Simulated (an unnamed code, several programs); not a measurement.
VAg₃O₄ (from a published structure), relaxed with r2SCAN in the unnamed code (plane waves, PAW): it is tetragonal, I-42m (No. 121); conventional cell a = 4.974 Å, c = 9.808 Å, 15.17 Å³ an atom. V has 4 O at 1.72 Å; Ag has 4 O at 2.33 Å; Ag has 4 O at 2.31 Å; O has 1 V at 1.72 Å and 3 Ag at 2.31–2.33 Å. The cell was then scaled with its shape and fractional coordinates held, which makes it stiffer than a relaxed compression. No spin polarisation; the structure comes from an open crystallographic database, the properties from the calculation.

```
V (Å³/atom)  E (meV/atom)
     14.257         22.93
     14.712          5.41
     15.167          0.00
     16.077         18.32
```

Question: Pass a cubic E = c₀ + c₁u + c₂u² + c₃u³, with u = V − 15.053 Å³, through these points.

Answer: c₀ = 0.32, c₁ = -5.702, c₂ = 25.994, c₃ = -3.1804 (meV and Å³).

Question: Where is the minimum, and what bulk modulus follows?

Answer: dE/du = 0 at u = +0.112, so V₀ = 15.16 Å³. B = V₀ d²E/dV² = 15.16 × (2c₂ + 6c₃u) = 15.16 × 49.851 = 756 meV/Å³, and 1 meV/Å³ is 0.16022 GPa: 121 GPa. A third-order Birch-Murnaghan fit to all five points gives 15.17 Å³ and 120 GPa.

Question: Predict the energy and the pressure at the withheld volume, 15.622 Å³.

Answer: With u = +0.569: E ≈ 4.91 meV and P = −dE/dV ≈ -3.33 GPa. The run gives 4.83 meV and, from its stress, -3.31 GPa.

Run times: 5 of the runs behind this (r2SCAN single point; inputs of 8 atoms) took 22 to 27 s of wall time each (median 23 s), on 2 threads of Arm Neoverse V1. Launch command: `dft run input.yaml --threads 2 --pin off --max-ram 3686MiB --backend cpu --events-out ev --progress --plain --runs-dir out`. The hosts were shared with other jobs. The unnamed code was a development build.
